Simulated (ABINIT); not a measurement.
Crystal: CrB2.

```
CELL_PARAMETERS angstrom
2.97000 0.00000 0.00000
-1.48500 2.57210 0.00000
0.00000 0.00000 3.07000
ATOMIC_POSITIONS crystal
Cr 0.00000 0.00000 0.00000
B 0.66667 0.33333 0.50000
B 0.33333 0.66667 0.50000
```

Program: ABINIT 10.8.3 (patched build). Alike in all runs: task single point; spin collinear, ferromagnetic start; cell as given; cutoff (eV) 626; smearing fermi-dirac 0.05 eV.

Problem. Order these runs on this cell by their pressure, lowest first.
A. level PBEsol; potentials or basis JTH PAW PBE v2.0; k mesh 4 × 4 × 4; mesh quality coarse
B. level LDA; potentials or basis JTH PAW LDA v2.0; k mesh 4 × 4 × 4; mesh quality coarse
C. level PBEsol; potentials or basis JTH PAW PBE v2.0; k mesh 6 × 6 × 5; mesh quality coarse
D. level LDA; potentials or basis JTH PAW LDA v2.0; k mesh 8 × 8 × 7; mesh quality not flagged
E. level LDA; potentials or basis JTH PAW LDA v2.0; k mesh 6 × 6 × 5; mesh quality coarse

Solution. B (-20.6 GPa), D (-18.4 GPa), E (-16.3 GPa), A (-13.8 GPa), C (-10.4 GPa).

Caveats: some runs use coarse meshes; the atomic spheres overlap; a cell with one magnetic atom can't hold antiferromagnetic order, which such compounds often take (some runs); so large a pressure means that the cell lies far from this level's equilibrium, or that cutoff or potentials fall short (some runs); the PAW data sets were made with another functional, which shifts forces and pressure a little (some runs).

Runs at the PBE level aren't shown here.

Wall time of the runs with 3 atoms in the input: LDA single point (3 runs), 17 to 50 s each; PBEsol single point (2 runs), 55 to 74 s each. They ran on one thread of Arm Neoverse V1. Launch command: `abinit run.abi > log 2>&1`. Each time covers all that its run computed. The hosts were shared, so the times are rough.
